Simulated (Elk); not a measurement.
# Where the states of GdRh lie

Space group Pm-3m (No. 221). a = 3.448 Å, b = 3.448 Å, c = 3.448 Å, α = 90.00°, β = 90.00°, γ = 90.00°
```
atom  site  symmetry       x       y       z
  Gd    1a      m-3m  0.0000  0.0000  0.0000
  Rh    1b      m-3m  0.5000  0.5000  0.5000
```

The runs use the primitive cell with vectors (3.448, 0.000, 0.000), (0.000, 3.448, 0.000), (0.000, 0.000, 3.448) Å, to which the k mesh refers.

Symmetry: Pm-3m, No. 221, cubic system. Conventional cell: a = 3.448 Å, b = 3.448 Å, c = 3.448 Å, α = 90.00°, β = 90.00°, γ = 90.00°. Gd (site symmetry m-3m) is surrounded by 8 Rh at 2.99 Å. Around Rh (site symmetry m-3m) lie 8 Gd at 2.99 Å.

Structure from Materials Project entry mp-1742 (possibly hypothetical), not relaxed further.

Where the f shell is localised, expect the real compound to differ from this run without U.

Runs of this kind can end on a higher state of the open shell or of the magnetic order, so this needn't be the ground state of the method.

Spin–orbit coupling is left out, though it moves levels of the heavy atoms by tenths of an eV or more.

All numbers below come from DFT, PBE, all-electron APW+lo, Dirac cores, scalar-relativistic bands (Elk 11.2.3 with local patches).

Numerical set-up: a Γ-centred 10×10×10 k mesh, Fermi–Dirac smearing of 0.0816 eV, R·Kmax = 8 on the mean sphere radius, lmax = 10, spin-polarised from start moments Gd1 up, ending with a cell moment of 7.00 μB; no run of a second program bears this one out, and levels, gaps and moments can depend on Elk's basis and start.

States per eV and cell, averaged over 0.6 eV, from -5.5 to 3.5 eV, with energies (bin centres) from the Fermi level; empty bins are left out. The partial columns, the largest 4 alone, are parts inside the muffin-tin spheres by angular momentum, or the part between the spheres (interstitial), summed over atoms of an element and both spins.

| E (eV) | spin-up | spin-down | Gd f | Rh d | interstitial | Gd d |
| --- | --- | --- | --- | --- | --- | --- |
| -5.3 | 0.05 | 0.02 | 0.00 | 0.00 | 0.04 | 0.00 |
| -4.8 | 3.28 | 0.06 | 3.03 | 0.06 | 0.16 | 0.01 |
| -4.2 | 9.12 | 0.13 | 8.65 | 0.13 | 0.30 | 0.03 |
| -3.6 | 1.00 | 0.81 | 0.08 | 0.65 | 0.63 | 0.15 |
| -3.0 | 1.89 | 2.10 | 0.12 | 2.10 | 1.11 | 0.31 |
| -2.4 | 2.37 | 2.40 | 0.09 | 3.18 | 0.95 | 0.36 |
| -1.9 | 2.28 | 2.73 | 0.12 | 3.71 | 0.75 | 0.23 |
| -1.3 | 1.62 | 1.20 | 0.09 | 1.90 | 0.51 | 0.11 |
| -0.7 | 0.57 | 0.56 | 0.05 | 0.49 | 0.32 | 0.10 |
| -0.1 | 0.44 | 0.55 | 0.12 | 0.38 | 0.23 | 0.10 |
| 0.5 | 0.63 | 4.32 | 3.72 | 0.40 | 0.41 | 0.22 |
| 1.0 | 0.94 | 8.12 | 7.42 | 0.52 | 0.52 | 0.38 |
| 1.6 | 1.15 | 1.01 | 0.28 | 0.44 | 0.59 | 0.61 |
| 2.2 | 1.02 | 1.06 | 0.09 | 0.38 | 0.64 | 0.75 |
| 2.8 | 0.93 | 0.95 | 0.04 | 0.28 | 0.59 | 0.78 |
| 3.3 | 0.63 | 0.87 | 0.04 | 0.14 | 0.45 | 0.72 |

Which of the resolved shells contributes most within 0.3 eV of the Fermi level?

Rh d, with 34 % of all states there; Gd f follows with 22 %.

Where is the centre of the filled Gd f states between -15 eV and the top of the filled states?

-4.21 eV from the Fermi level.

The Elk run behind this (2 atoms in its input) took 6.8 min on one thread (processor not recorded). The command was `OMP_NUM_THREADS=1 elk`.
